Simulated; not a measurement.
# Cs₂KInCl₆ (Fm-3m), zone-centre modes

Level of theory: DFT PBEsol, scalar-relativistic, plane waves, PAW. Cutoff 420 eV, Γ-centred 4×4×4 k-points, Gaussian smearing of 0.05 eV. No spin polarisation.

Reference structure (relaxed at this level; it needn't be the usual structure):

```xyz
10
Lattice="0.0000 5.4446 5.4446 5.4446 0.0000 5.4446 5.4446 5.4446 0.0000" Properties=species:S:1:pos:R:3 pbc="T T T"
K     5.4446    5.4446    5.4446
Cs    8.1668    8.1668    8.1668
Cs    2.7223    2.7223    2.7223
In    0.0000    0.0000    0.0000
Cl    2.5100    5.4446    5.4446
Cl    5.4446    5.4446    2.5100
Cl    8.3791    5.4446    5.4446
Cl    5.4446    2.5100    5.4446
Cl    5.4446    8.3791    5.4446
Cl    5.4446    5.4446    8.3791
```

Harmonic modes by finite displacements of 0.02 Å, without the LO–TO term.

Problem. At this geometry, is the structure stable against these modes?

Solution. No: 3 modes are unstable, the strongest at 38i cm⁻¹.

Problem. List the wavenumbers in cm⁻¹.

Solution. 38i, 38i, 38i, 0, 0, 0, 28, 28, 28, 29, 29, 29, 69, 69, 69, 101, 101, 101, 117, 117, 117, 161, 161, 161, 209, 209, 268, 268, 268, 288.

Cost: 1 run of about 2.3 core-minutes, on Arm Neoverse V1 (shared hosts).